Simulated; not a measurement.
Sb under changes of volume

One of the cells (26.213 Å³/atom); the others are scaled copies at fixed shape and fractional positions:

```
Sb
1.0
    -1.87134    1.87134    1.87134
     1.87134   -1.87134    1.87134
     1.87134    1.87134   -1.87134
Sb
1
Direct
  0.00000 0.00000 0.00000
```

This isn't the form of Sb at room conditions, which is rhombohedral.

```yaml
Program: an electronic-structure code
Functional: r2SCAN
Potentials_or_basis: all-electron LAPW, scalar-relativistic
Cutoff: 172 eV (chosen from the basis error)
Basis_error_allowed: 0.001 eV/atom
k_mesh: 10 × 10 × 10
Occupations: fermi-dirac, width 0.05 eV
Spin: no spin polarisation
```

| volume (Å³/atom) | energy over the lowest point (meV/atom) | pressure (GPa) |
| --- | --- | --- |
| 24.640 | 55.11 | 7.5 |
| 25.165 | 33.76 | 5.7 |
| 25.689 | 18.10 | 4.0 |
| 26.213 | 7.54 | 2.5 |
| 26.737 | 1.65 | 1.1 |
| 27.262 | 0.00 | -0.1 |
| 27.786 | ? | ? |

Question: What does the run at 27.786 Å³/atom give?

Answer: Energy over the lowest point 2.22 meV/atom; pressure -1.2 GPa.

Worked out: A Birch-Murnaghan fit of order 3 (a polynomial in V^(-2/3)) to the other rows has its minimum at 27.21 Å³/atom with B0 = V·E''(V) = 62 GPa and B' = 3.8. It gives 2.22 meV/atom at 27.786 Å³/atom, against the run's 2.22, and -dE/dV = -1.2 GPa, against -1.2.

Energies are extrapolated to zero smearing.

Timing: 7 timed runs behind this (r2SCAN single point) took 1.6 to 1.8 s of wall time each (median 1.8 s), on one thread of AMD EPYC 9R45 (Zen 5). Launch command: `dft run input.yaml --threads 1 --pin off --max-ram 3072MiB --backend cpu --events-out ev --progress --plain --runs-dir out`. The hosts were shared with other jobs. The program was a development build.
